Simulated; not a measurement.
# Gd2CCl (R-3m): exact exchange against the cheap answer (a further series), part 2 of 3

Aim: see how the gap and pressure of Gd2CCl (R-3m) move with the amount and range of exact exchange, and what each run costs.

DFT at several levels, plane waves, PAW. The steps go on from the part before.

## Step 3: HSE06 form (fraction 0.3)

input.yaml

```yaml
crystal:
  lattice:
    - [1.8466214968, 1.0661474183, 6.8719360681]
    - [-1.8466214968, 1.0661474183, 6.8719360681]
    - [0.0, -2.1322948365, 6.8719360681]
  atoms:
    - { symbol: C, position: [0.5, 0.5, 0.5] }
    - { symbol: Cl, position: [0.0, 0.0, 0.0] }
    - { symbol: Gd, position: [0.7701423941, 0.7701423941, 0.7701423941], spin: 7.72 }
    - { symbol: Gd, position: [0.2298576059, 0.2298576059, 0.2298576059], spin: 7.72 }
basis:
  ecutwfc: 420
  ecutrho_ratio: 4
kpoints:
  mp_grid: { grid: [6, 6, 6] }
hamiltonian:
  xc: { preset: hse06, exx: { coeff: 0.3, omega: 0.20787 } }
scf:
  occupations: { method: gaussian, width: 0.05 }
  n_extra_bands: 21
output:
  forces: true
  stress: true
  eigenvalues: true
  populations: true
  hubbard: { sites: [{ species: Gd, l: f }] }
  dos: { projected: true, de: 0.02 }
magnetization:
  spin_polarized: true
checkpoint:
  read: start.run
  write: ck
  compress: false
  write_wavefunctions: false
  write_every: 100000
```

start.run holds the state of a PBE+U run on this cell.

The run is started by

```
dft run input.yaml --threads 4 --pin off --max-ram 6144MiB --backend cpu --events-out ev --progress --plain --runs-dir out
```

Output:

```text
Warning: output.stress: scf.convergence.dr2_threshold = 1e-7 eV (the SCF's general default) is looser than the 4e-10 eV advised for a printed stress (1e-10 eV for each atom of the cell: 4). What an SCF threshold leaves in a stress goes as its square root, and in the free energy as the threshold itself, and one threshold admits the most on a small cell: of the crystals measured, under no hybrid functional and no lock of the moments, on runs that ended without the residual-converged pass, on stresses that held no estimate of that error, the worst erred by over 100 MPa in a component at 1e-7 eV an atom and by under 5 at 1e-10. Set scf.convergence.dr2_threshold to 4e-10 eV or tighter. The threshold is an SCF's pass mark: one that does not reach it within its budget of iterations ends unconverged, or closes short of it on a stop that the run arms, and scf.convergence.dr2_threshold's page says what that costs each kind of run
Warning: output.stress: scf.exx.energy_threshold = 1e-6 eV is looser than the 4e-8 eV advised for a stress under a hybrid functional (1e-8 eV for each atom of the cell: 4). Every SCF of the exchange loop can meet its threshold on dr2 while the loop round them stops early: no threshold on dr2 bounds what that leaves in the stress. Set scf.exx.energy_threshold to 4e-8 eV or tighter. The threshold is the loop's pass mark: a loop that does not reach it within its budget of cycles ends unconverged, and scf.exx.energy_threshold's page has the law
Warning: checkpoint.read: spin seed differs: saved 1170abf37f3b…, current be7590087a7d…; the loaded state replaces the seed-built initial guess (but the starting_ns of a DFT+U solve that opens without the state's occupation matrices), so the run may converge into the producing seed's basin, or, where the symmetry group that follows from this deck's starting moments and starting_ns does not hold the saved magnetisation, lose that magnetisation at its first build. Where atoms have moved since the state was saved, this difference can also decide whether moments are moved with them. A self-consistent run of this deck without the state starts from its starting moments and, under a DFT+U term, its starting_ns
Warning: checkpoint.read: hamiltonian.xc differs: saved pbe, current {"exchange":"pbe","correlation":"pbe","exx":{"coeff":0.3,"omega":0.20787}}; the SCF iterates under this deck's functional from the saved state
Warning: checkpoint.read: the saved state's DFT+U term is not this run's: `term`: saved present, current none. As far as this difference goes, the run starts from the state without its orbitals and occupation matrices. It converges under its own deck, and can end on the saved state's solution where another lies lower in energy: compare its result with that of a run that reads no state
Warning: RAYON_NUM_THREADS=4 ignored (pool sized by the plan → 4); use --threads N
basis.fft_grid_basis auto: the FFT boxes are laid along the combinations [[1, 0, -1], [0, 1, -1], [0, 0, 1]] of the cell's own vectors, 3.693, 3.693 and 7.195 Å long. The dense box has 25×25×50 points. Along the cell's own vectors, as sized, it would have 50×50×50, 4.00 times as many. Of the 12 symmetry operations that the crystal satisfies within crystal.symmetry.tolerance (time reversal apart; of a slab, those that keep its plane) the dense box along the cell's own vectors carries 12, and the one as laid loses 8 of those. basis.fft_grid_basis: typed keeps the cell's own vectors: state it where this run's energies or levels are differenced outside the engine with another run's, or held beside a run that keeps those vectors.
Gd: projections on atomic orbitals take those of the free atom [Kr 4d10] 4f7 5s2 5p6 5d1 6s2, of charge +0.00 (hamiltonian.pseudopotentials.projection_atoms); the dataset's partial waves leave at most 2.5e-4 of an orbital's norm unspanned inside its sphere
scf.n_extra_bands = 21 over 24 filled bands (N_el = 47.0): the run solves 45 bands
Engine: dft, x86_64-unknown-linux-gnu
Pseudopotentials: kind: paw
Pseudopotential: C, paw, valence charge 4, recommended cutoff 420 eV (normal), C.paw
Pseudopotential: Cl, paw, valence charge 7, recommended cutoff 420 eV (normal), Cl.paw
Pseudopotential: Gd, paw, valence charge 18, recommended cutoff 420 eV (normal), Gd.paw
Functional definition: unnamed
  parameter a_1 = 0.3
  parameter omega_1 = 0.20787/angstrom
  exchange = pbe_x + (-a_1)*pbe_x_sr(omega_1) + a_1*exact_x_sr(omega_1)
  correlation = pbe_c
Crystal: 4 atoms, lattice volume = 81.176 Å³
Basis set: ecut = 420 eV, 1559 PW (Γ), FFT grids on a1−a3, a2−a3, a3, exchange–correlation on 50×50×100 points (8 copies of the dense FFT grid, shifted against one another)
Bands: 45, of which v1, the nominal top of the filled ones, is band 24 counted from 1 (23 counted from 0)
Symmetry: 12 space group operations
Space group: R-3m (ITA 166), of the structure as read, at distance tolerance 4.3e-5 Å
Magnetic group: BNS 166.97 (UNI 1327), of the structure as read, at distance tolerance 4.3e-5 Å
k-points: 32 of 216
Non-local potential: C, projectors of the file, l = 0: 2, l = 1: 2, l = 2: 1
Non-local potential: Cl, projectors of the file, l = 0: 2, l = 1: 2, l = 2: 2
Non-local potential: Gd, projectors of the file, l = 0: 3, l = 1: 2, l = 2: 2, l = 3: 3
PAW form: soft (Blöchl's): semilocal exchange-correlation on the pseudo side does not see the compensation charge
PAW frozen core: C, regenerated for the run's functional, and the local potential with it (the file was generated under x = pbe(κ = 0.804, μ = 0.2195149727645171), c = pbe(β = 0.06672455060314922))
PAW frozen core: Cl, regenerated for the run's functional, and the local potential with it (the file was generated under x = pbe(κ = 0.804, μ = 0.2195149727645171), c = pbe(β = 0.06672455060314922))
PAW frozen core: Gd, regenerated for the run's functional, and the local potential with it (the file was generated under x = pbe(κ = 0.804, μ = 0.2195149727645171), c = pbe(β = 0.06672455060314922))
PAW one-centre angular grid: C, 110 points (default); XC on 64 Gauss nodes
PAW one-centre angular grid: Cl, 110 points (default); XC on 64 Gauss nodes
PAW one-centre angular grid: Gd, 590 points (default); XC on 96 Gauss nodes
Initial density: read from a saved state, or passed on in memory by an earlier SCF of this step, an earlier step, the calling program or the single point that the run made first
Starting moments: Σ|m| = 15.44 μB on 2 of 4 sites; this step starts from the density that it was given
Initial wavefunctions: pseudopotential atomic-orbital guess
Functional: x = pbe(κ = 0.804, μ = 0.2195149727645171) + 0.3 (exact − pbe) at short range (hse, ω = 0.20787 Å⁻¹), c = pbe(β = 0.06672455060314922)
Exchange kernel: α = 0.3000, screened, ω = 0.2079 Å⁻¹, Wigner–Seitz truncation, v(0) = 1046.4742 eV·Å³, q-mesh 6×6×6, nearest image of the exchange supercell L = 22.16 Å, pair-density grid 24×24×48, without the augmentation charges, whose exchange is taken in its separable form by FFT convolution over the k-point mesh (the finest that the files' search goes to), smooth part of the exact exchange by density-matrix convolution
Frozen-core exchange: fock
iter 1 solved again at ethr=8.51e-5 eV; its pass at ethr=1.00e-1 eV (dr2=4.00e-2 eV) is discarded
SCF iter   1: F=—  HF=-20006.751320 eV  |F-HF|=—  |Δ(HF+E_count)|=         —  Δρ=8.49e-3 (↑8.49e-3 ↓2.97e-3)  dr2=7.43e-2  dr2_m=1.04e-2  M=14.636 μB ∫|m|=14.972 μB  β_m=0.30  ethr=8.51e-5  ⟨swp⟩=4.8  Hψ=15849  notcnv=0
eigensolver tolerance schedule calibrated: the retry pair's looser diagonalisation under-reported the residual by θ = 0.33 (0.11/decade); ethr = c·dr2/N_el runs at the constant in force after the calibration composes with the one it found (an armed cap, an earlier calibration), c = 8.7e-2
preconditioner: auto → Kerker (q_TF=auto, 2.491 Å⁻¹)  [metal: Δε(μ)=0.018 eV  Ē_g=17.927 eV  σ=0.050 eV  W_gap=0.19  n_scr=28 (ndim 8)  ℏωp=27.0 eV  f_vac=0.000  D(μ)=1.12/eV (n_scr^D=2)]
spin=Collinear: Kerker preconditioning applied to the charge; magnetization (m = ρ↑ − ρ↓) channel mixes plain (no charge-response kernel on spin).
SCF iter   2: F=—  HF=-20006.790357 eV  |F-HF|=—  |Δ(HF+E_count)|=   3.90e-2  Δρ=4.90e-3 (↑4.90e-3 ↓2.46e-3)  dr2=3.91e-2  dr2_m=3.94e-3  M=14.653 μB ∫|m|=14.998 μB  β_m=0.45  ethr=8.51e-5  ⟨swp⟩=3.3  Hψ=7536  notcnv=0
SCF iter   3: F=—  HF=-20006.784469 eV  |F-HF|=—  |Δ(HF+E_count)|=   5.89e-3  Δρ=1.75e-3 (↑1.57e-3 ↓1.75e-3)  dr2=1.56e-2  dr2_m=6.00e-4  M=14.690 μB ∫|m|=15.056 μB  β_m=0.72  ethr=5.65e-5  ⟨swp⟩=3.4  Hψ=7789  notcnv=0
SCF iter   4: F=—  HF=-20006.784833 eV  |F-HF|=—  |Δ(HF+E_count)|=   3.63e-4  Δρ=7.59e-4 (↑7.59e-4 ↓4.40e-4)  dr2=2.03e-3  dr2_m=1.32e-4  M=14.722 μB ∫|m|=15.127 μB  β_m=0.85  ethr=2.57e-5  ⟨swp⟩=3.3  Hψ=5906  notcnv=0
SCF iter   5: F=—  HF=-20006.784882 eV  |F-HF|=—  |Δ(HF+E_count)|=   4.91e-5  Δρ=3.11e-4 (↑3.11e-4 ↓1.94e-4)  dr2=5.87e-4  dr2_m=2.68e-5  M=14.723 μB ∫|m|=15.145 μB  β_m=0.93  ethr=3.48e-6  ⟨swp⟩=3.3  Hψ=4885  notcnv=0  defer=6
SCF iter   6: F=—  HF=-20006.784880 eV  |F-HF|=—  |Δ(HF+E_count)|=   1.78e-6  Δρ=1.84e-4 (↑9.89e-5 ↓1.84e-4)  dr2=2.06e-4  dr2_m=2.84e-6  M=14.724 μB ∫|m|=15.156 μB  β_m=0.96  ethr=1.06e-6  ⟨swp⟩=3.6  Hψ=5047  notcnv=0  defer=1
SCF iter   7: F=-20006.784823 eV  HF=-20006.784845 eV  |F-HF|=2.19e-5  |Δ(HF+E_count)|=   3.56e-5  Δρ=7.07e-5 (↑7.07e-5 ↓6.77e-5)  dr2=3.20e-5  dr2_m=6.78e-7  M=14.724 μB ∫|m|=15.161 μB  ethr=3.71e-7  ⟨swp⟩=3.4  Hψ=4676  notcnv=0  defer=1
SCF 1 stopped early in 7 iterations: F = -20006.784823 eV  dr2 = 3.20e-5
  Residual-converged pass: ⟨swp⟩=4.9  Hψ=8026  notcnv=0  max |occ|·‖R‖ = 6.6e-6 eV (tolerance 6.7e-6 eV)  dr2=3.12e-5  dr2_m=6.55e-7  dr2_onsite=2.94e-6  max |Δocc| = 1.1e-7
hybrid outer 1: dexx = +1.210e-1 eV, tail = 8.55e-4 eV
Initial density: handed on by an earlier stage of this run
Initial wavefunctions: those handed on with the density
Exchange kernel: α = 0.3000, screened, ω = 0.2079 Å⁻¹, Wigner–Seitz truncation, v(0) = 1046.4742 eV·Å³, q-mesh 6×6×6, nearest image of the exchange supercell L = 22.16 Å, pair-density grid 24×24×48, without the augmentation charges, whose exchange is taken in its separable form by FFT convolution over the k-point mesh (the finest that the files' search goes to), smooth part of the exact exchange by density-matrix convolution
Frozen-core exchange: fock
SCF iter   1: F=—  HF=-20006.783692 eV  |F-HF|=—  |Δ(HF+E_count)|=         —  Δρ=2.11e-4 (↑7.84e-5 ↓2.11e-4)  dr2=9.17e-5  dr2_m=4.60e-6  M=14.724 μB ∫|m|=15.158 μB  β_m=0.30  ethr=9.10e-6  ⟨swp⟩=3.6  Hψ=6702  notcnv=0
preconditioner: auto → none  [insulator: Δε(μ)=0.112 eV  Ē_g=17.977 eV  σ=0.050 eV  W_gap=0.53  n_scr=28 (ndim 8)  ℏωp=27.0 eV  f_vac=0.000  D(μ)=0.39/eV (n_scr^D=2)]
SCF iter   2: F=—  HF=-20006.783692 eV  |F-HF|=—  |Δ(HF+E_count)|=   1.03e-7  Δρ=1.23e-4 (↑6.51e-5 ↓1.23e-4)  dr2=1.24e-5  dr2_m=3.84e-6  M=14.724 μB ∫|m|=15.157 μB  β_m=0.35  ethr=1.86e-7  ⟨swp⟩=3.9  Hψ=5060  notcnv=0
[... 2 lines left out ...]
SCF iter   5: F=—  HF=-20006.783699 eV  |F-HF|=—  |Δ(HF+E_count)|=   5.73e-7  Δρ=2.69e-5 (↑1.62e-5 ↓2.69e-5)  dr2=1.05e-6  dr2_m=2.64e-7  M=14.724 μB ∫|m|=15.155 μB  β_m=0.46  ethr=4.43e-9  ⟨swp⟩=3.8  Hψ=5337  notcnv=0  defer=5
SCF iter   6: F=—  HF=-20006.783699 eV  |F-HF|=—  |Δ(HF+E_count)|=   5.06e-8  Δρ=1.34e-5 (↑6.47e-6 ↓1.34e-5)  dr2=1.74e-7  dr2_m=6.14e-8  M=14.724 μB ∫|m|=15.154 μB  β_m=0.73  ethr=2.15e-9  ⟨swp⟩=3.9  Hψ=5335  notcnv=0  defer=13
iter 7 solved again at ethr=1.89e-11 eV; its pass at ethr=3.64e-10 eV (dr2=8.87e-9 eV) is discarded
SCF iter   7: F=—  HF=-20006.783699 eV  |F-HF|=—  |Δ(HF+E_count)|=   3.19e-8  Δρ=3.67e-6 (↑3.67e-6 ↓2.73e-6)  dr2=1.00e-8  dr2_m=6.39e-9  M=14.724 μB ∫|m|=15.154 μB  β_m=0.82  ethr=1.89e-11  ⟨swp⟩=4.3  Hψ=13864  notcnv=0  defer=3
SCF iter   8: F=—  HF=-20006.783699 eV  |F-HF|=—  |Δ(HF+E_count)|=   4.63e-9  Δρ=1.27e-6 (↑1.27e-6 ↓1.27e-6)  dr2=6.81e-10  dr2_m=1.06e-9  M=14.724 μB ∫|m|=15.154 μB  β_m=0.78  ethr=1.89e-11  ⟨swp⟩=4.2  Hψ=5746  notcnv=0  defer=2
SCF iter   9: F=-20006.783699 eV  HF=-20006.783699 eV  |F-HF|=8.37e-11  |Δ(HF+E_count)|=   1.04e-9  Δρ=5.04e-7 (↑5.04e-7 ↓2.81e-7)  dr2=1.86e-10  dr2_m=9.03e-11  M=14.724 μB ∫|m|=15.154 μB  ethr=1.22e-12  ⟨swp⟩=4.5  Hψ=6136  notcnv=0
SCF 2 converged in 9 iterations: F = -20006.783699 eV  dr2 = 1.86e-10
  Residual-converged pass: ⟨swp⟩=3.0  Hψ=5258  notcnv=0  max |occ|·‖R‖ = 2.7e-7 eV (tolerance 2.7e-7 eV)  dr2=1.89e-10  dr2_m=8.99e-11  dr2_onsite=3.26e-11  max |Δocc| = 9.8e-14
hybrid outer 2: dexx = +2.401e-5 eV, tail = 8.82e-7 eV, Δε = 2.65e-2 eV (about 1.25e-3 eV left of the loop's levels), ΔF = 1.31e-2 eV/Å (tail 3.86e-3)
Exchange kernel: α = 0.3000, screened, ω = 0.2079 Å⁻¹, Wigner–Seitz truncation, v(0) = 1046.4742 eV·Å³, q-mesh 6×6×6, nearest image of the exchange supercell L = 22.16 Å, pair-density grid 24×24×48, without the augmentation charges, whose exchange is taken in its separable form by FFT convolution over the k-point mesh (the finest that the files' search goes to), smooth part of the exact exchange by density-matrix convolution
Frozen-core exchange: fock
SCF iter   1: F=—  HF=-20006.783699 eV  |F-HF|=—  |Δ(HF+E_count)|=         —  Δρ=1.72e-6 (↑1.69e-6 ↓1.72e-6)  dr2=3.65e-9  dr2_m=1.29e-9  M=14.724 μB ∫|m|=15.154 μB  β_m=0.30  ethr=9.39e-9  ⟨swp⟩=2.8  Hψ=5818  notcnv=0
preconditioner: auto → none  [insulator: Δε(μ)=0.110 eV  Ē_g=17.977 eV  σ=0.050 eV  W_gap=0.53  n_scr=28 (ndim 8)  ℏωp=27.0 eV  f_vac=0.000  D(μ)=0.38/eV (n_scr^D=2)]
SCF iter   2: F=—  HF=-20006.783699 eV  |F-HF|=—  |Δ(HF+E_count)|=   1.44e-8  Δρ=1.76e-6 (↑1.76e-6 ↓1.41e-6)  dr2=1.02e-9  dr2_m=1.31e-9  M=14.724 μB ∫|m|=15.154 μB  β_m=0.44  ethr=5.47e-12  ⟨swp⟩=5.0  Hψ=7817  notcnv=0
SCF iter   3: F=—  HF=-20006.783699 eV  |F-HF|=—  |Δ(HF+E_count)|=    0.00e0  Δρ=7.07e-7 (↑7.07e-7 ↓6.47e-7)  dr2=2.10e-10  dr2_m=2.54e-10  M=14.724 μB ∫|m|=15.154 μB  β_m=0.50  ethr=1.98e-12  ⟨swp⟩=4.0  Hψ=5821  notcnv=0
SCF iter   4: F=-20006.783699 eV  HF=-20006.783699 eV  |F-HF|=2.18e-11  |Δ(HF+E_count)|=  1.64e-10  Δρ=2.63e-7 (↑2.63e-7 ↓2.42e-7)  dr2=1.13e-11  dr2_m=3.99e-11  M=14.724 μB ∫|m|=15.154 μB  ethr=1.00e-12  ⟨swp⟩=2.7  Hψ=4534  notcnv=0
SCF 3 converged in 4 iterations: F = -20006.783699 eV  dr2 = 1.13e-11
  Residual-converged pass: ⟨swp⟩=3.5  Hψ=6065  notcnv=0  max |occ|·‖R‖ = 2.7e-7 eV (tolerance 2.7e-7 eV)  dr2=1.07e-11  dr2_m=4.15e-11  dr2_onsite=2.41e-11  max |Δocc| = 2.8e-13
hybrid outer 3: dexx = +1.190e-8 eV, tail = 4.59e-10 eV, Δε = 2.15e-4 eV (about 1.11e-5 eV left of the loop's levels), ΔF = 3.77e-4 eV/Å (tail 8.46e-5)
this state was not tested for a lower state beside it, because the functional holds exact exchange (a hybrid, or Hartree-Fock), whose exchange loop this test does not read (fock_operator); the stability check (scf.self_checks: high) cannot read this state: a pseudopotential is PAW: the check reads norm-conserving sets alone
hybrid SCF converged: 3 outer / 20 inner (+0 warm-up), last move |dexx| = 1.19e-8 eV, tail = 4.59e-10 eV
Magnetization: 14.7238 μB (30.8619 up, 16.1381 down)
Absolute magnetization: 15.1542 μB (∫|ρ↑−ρ↓|, with the PAW one-centre terms)
Spin contamination: 0.0471 ħ² per cell (⟨S²⟩ above its minimum at these occupations)
Per-site moments (μB) at R_I (Å): [(-0.20660787417599646, 1.0307377682534475), (0.007014430833526898, 1.2441765917125114), (7.056975422327368, 1.030737768253448), (7.056975422327368, 1.0307377682534475)]
Free energy (F): -20006.783699 eV
Frozen-core exchange: fock
Harris-Foulkes:  -20006.783699 eV  (|F-HF|=2.18e-11)
Internal energy: -20006.783222 eV  (E = F + TS)
E sigma→0 (E₀):  -20006.783461 eV
Entropy (-TS):   -0.000477 eV (-0.119 meV/atom)
Fermi energy:    13.660858 eV
--- Per-component energies (eV) ---
  E_band       = -88.299720
  E_kinetic    = 1055.154343
  E_local      = -4577.943131  (includes V_loc(G=0)·N_el)
  E_nonlocal   = 624.471981
  E_hartree    = 1906.374314
  E_xc         = -474.427291
  E_vxc        = -520.893176  (∫ρ·V_xc dr)
  E_exx        = -169.067619  (= α·E_x^exact, valence–valence)
  E_paw        = -13639.409525  (= ΣΔE_a)
  E_vpaw       = -143.703409  (= ΣTr[D̂ρ^β])
  E_aug_tail   = 0.000095  (compensation charges beyond the density's cutoff)
  E_ewald      = -4732.820657
  E_core_change = 0.884268  (= ΣΔE_core)
  E_smearing   = -0.000477  (= −TS)
  E_closure    = 0.000001  (closes the sum)
  Σ components = -20006.783699   (vs F -20006.783699, Δ=0.00e0)
--- Forces (eV/Å), atoms counted from 1 ---
  atom   1  C     -0.00000000     0.00000000     0.00000000
  atom   2  Cl    -0.00000000     0.00000000    -0.00000000
  atom   3  Gd     0.00000000     0.00000000     0.31249195
  atom   4  Gd    -0.00000000    -0.00000000    -0.31249195
  max |Σ_I F_I| component: 3.64e-30 eV/Å
--- Stress (GPa, compression-positive) ---
        0.126275       0.000000       0.000000
        0.000000       0.126275      -0.000000
        0.000000      -0.000000      -0.909322
  P = ⅓ Tr σ = -0.2189 GPa (-2.189 kbar)
--- Band table (eV; the first three rows and the last of 64) ---
  k-point 0 ↑: bands = ["-35.5997", "-35.5123", "-12.1798", "-11.3275", "-11.3275", "-11.3245", "-11.2277", "-11.2277", "-7.5166", "2.2855", "4.5617", "4.8789", "4.8789", "4.9377", "4.9770", "4.9770", "5.0018", "5.0372", "5.0372", "5.0572", "5.0572", "5.0737", "5.0799", "5.0958", "5.1009", "6.5609", "6.5609", "9.5067", "11.0663", "11.0663", "14.3483", "14.5825", "14.5825", "14.7000", "16.2459", "16.2459", "17.5488", "17.9176", "18.0165", "18.0165", "20.8387", "21.7382", "21.7382", "21.9101", "21.9101"]
  k-point 1 ↑: bands = ["-35.5844", "-35.5072", "-12.1054", "-11.5429", "-11.3934", "-11.3841", "-11.2839", "-11.2386", "-7.4214", "2.4227", "4.6479", "4.8594", "4.8936", "4.9457", "4.9668", "4.9795", "5.0081", "5.0199", "5.0332", "5.0394", "5.0551", "5.0711", "5.0772", "5.0923", "5.2032", "6.0820", "6.4689", "9.7825", "10.3439", "11.1216", "13.5534", "14.7569", "15.3114", "15.4901", "15.9695", "16.3290", "17.4451", "18.2389", "18.7384", "19.8974", "20.0580", "20.9769", "21.5568", "21.7002", "22.9137"]
  k-point 2 ↑: bands = ["-35.5506", "-35.5001", "-12.0147", "-11.8541", "-11.6058", "-11.4817", "-11.3314", "-11.2739", "-7.2644", "2.6725", "4.6501", "4.7359", "4.9221", "4.9570", "4.9840", "4.9886", "4.9944", "5.0101", "5.0238", "5.0334", "5.0402", "5.0474", "5.0602", "5.0791", "5.2193", "5.4870", "6.2755", "9.5443", "10.6642", "11.1716", "12.4946", "15.1442", "15.7288", "16.1285", "16.6770", "17.4828", "18.0929", "18.8136", "18.9017", "20.2289", "20.6927", "21.6385", "21.7928", "22.3528", "24.7149"]
  k-point 31 ↓: bands = ["-32.1180", "-32.0145", "-9.5664", "-9.2625", "-8.6134", "-8.6134", "-8.5031", "-8.5031", "-6.9935", "2.0769", "5.4452", "6.5616", "6.5616", "9.1191", "10.7748", "10.7748", "15.0544", "16.1134", "16.3148", "16.3148", "17.0557", "17.3082", "17.3419", "17.3419", "17.8150", "17.8150", "17.8832", "18.1425", "18.1425", "18.4890", "18.4890", "18.5925", "18.6149", "18.6621", "18.8453", "18.8453", "19.1578", "19.1578", "19.2997", "20.0164", "21.0410", "21.0410", "22.7455", "23.0412", "24.1811"]
--- Löwdin populations: 4 sites ---
  site symbol       q [e]    m [muB]
     0      C      4.7567    -0.2619
     1     Cl      7.2465    -0.0039
     2     Gd     17.4492     7.4846
     3     Gd     17.4492     7.4846
  spilling = 0.002093 (of n_electrons = 47.000000)
--- Occupation matrices: 2 shells (Löwdin-built; ε = 2.00e-2, provisional) ---
  Gd2 f_4F: site group C3v (3m)
  Gd2 f_4F up     Tr n = 6.9940  λ = 0.999 0.999 0.999 0.999 0.999 0.999 0.999  [7× z3 0.14 E(0.57)]
  Gd2 f_4F dn     Tr n = 0.0336  λ = 0.001 0.003 0.003 0.005 0.006 0.008 0.008  [7× z3 0.14 E(0.57)]
  Gd3 f_4F: site group C3v (3m)
  Gd3 f_4F up     Tr n = 6.9940  λ = 0.999 0.999 0.999 0.999 0.999 0.999 0.999  [7× z3 0.14 E(0.57)]
  Gd3 f_4F dn     Tr n = 0.0336  λ = 0.001 0.003 0.003 0.005 0.006 0.008 0.008  [7× z3 0.14 E(0.57)]
  Tr n, λ and their labels are of the run-group-symmetrised matrices; stabiliser: 12 of 24 elements of G0×{1,Θ} (closed), max defect 4.0e-15 at τ = 4.2e-3
```

Run time: 96 s. Hardware: 4 threads of Intel Xeon 6975P-C (Granite Rapids), shared host; peak memory 3.7 GiB.

In short: volume 20.294 Å³/atom, pressure -0.22 GPa, metallic, moments in the atoms' spheres C -0.21; Gd 7.06 μB.

The density of states, summed over windows 1 eV wide (Fermi level at zero):

| from | to | up | down | Gd 5d | Gd 4f | C 2p |
| --- | --- | --- | --- | --- | --- | --- |
| -7 | -6 | 0.00 | 0.00 | 0.00 | 0.00 | 0.00 |
| -6 | -5 | 0.00 | 0.00 | 0.00 | 0.00 | 0.00 |
| -5 | -4 | 0.29 | 0.02 | 0.13 | 0.00 | 0.13 |
| -4 | -3 | 1.17 | 1.10 | 0.80 | 0.02 | 1.11 |
| -3 | -2 | 1.53 | 1.87 | 1.15 | 0.04 | 1.98 |
| -2 | -1 | 0.24 | 0.00 | 0.22 | 0.00 | 0.01 |
| -1 | 0 | 0.64 | 0.08 | 0.63 | 0.00 | 0.04 |
| 0 | 1 | 0.49 | 0.72 | 1.04 | 0.02 | 0.03 |
| 1 | 2 | 1.02 | 0.81 | 1.36 | 0.05 | 0.04 |
| 2 | 3 | 1.65 | 1.28 | 2.02 | 0.14 | 0.14 |
| 3 | 4 | 1.54 | 2.53 | 2.27 | 0.71 | 0.21 |
| 4 | 5 | 1.86 | 11.46 | 2.02 | 10.03 | 0.20 |
| 5 | 6 | 1.49 | 3.50 | 1.82 | 2.06 | 0.23 |

Below -7 eV the file holds 20.0 more states, down to its end at -10 eV.

The shells' filling, with natural orbitals sorted by occupation:

| shell | channel | electrons | over 0.8 | 0.2 to 0.8 | under 0.2 |
| --- | --- | --- | --- | --- | --- |
| Gd 4f (atom 3) | up | 6.99 | 7 | 0 | 0 |
| Gd 4f (atom 3) | down | 0.03 | 0 | 0 | 7 |

(Continued in part 3 of 3.)
